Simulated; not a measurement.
The system is GdNi.

```
CELL_PARAMETERS angstrom
1.88900 -5.18250 0.00000
1.88900 5.18250 0.00000
0.00000 0.00000 4.22100
ATOMIC_POSITIONS crystal
Gd 0.14000 0.86000 0.75000
Gd 0.86000 0.14000 0.25000
Ni 0.42800 0.57200 0.75000
Ni 0.57200 0.42800 0.25000
```

Base run:

- Program: an electronic-structure code
- Functional: PBE
- Potentials or basis: built-in PAW
- Cutoff: 420 eV (not typed: the program's choice for these potentials)
- k mesh: 8 × 8 × 6
- Occupations: gaussian, width 0.024 eV
- Spin: collinear spin, ferromagnetic start
- Starting moments: [7.0, 7.0, 1.0, 1.0] μB

Its results: band gap on the k mesh none (metal or under the smearing width); pressure -0.2 GPa; net moment 14.47 μB per cell; site moments Gd +7.00; Ni -0.03 μB; largest force 0.125 eV/Å.

Task: The run is repeated on the same cell with these changes: functional from PBE to LDA; occupations from gaussian, width 0.024 eV to fermi-dirac, width 0.05 eV. What comes out?

Result: Band gap on the k mesh none (metal or under the smearing width); pressure -7.8 GPa; net moment 14.35 μB per cell; site moments Gd +6.96; Ni -0.01 μB; largest force 0.338 eV/Å.

Caveats: spin-orbit coupling is left out, which moves the levels of the heavy elements; without U or exact exchange the f levels are misplaced, which can close gaps and shift moments and volumes; the PAW data sets come from PBE, with cores solved anew for the run's functional, which leaves a small shift of forces and pressure (some runs).

Wall times with 4 atoms in the input: PBE single point, 13 s on 2 threads of AMD EPYC 9R45 (Zen 5); LDA band structure, 62 s on 2 threads of Intel Xeon Platinum 8175M (Skylake/Cascade Lake). Launch command: `dft run input.yaml --threads 2 --pin off --max-ram 5632MiB --backend cpu --events-out ev --progress --plain --runs-dir out`. Each time covers all that its run computed. The hosts were shared with other jobs. The program was a development build.
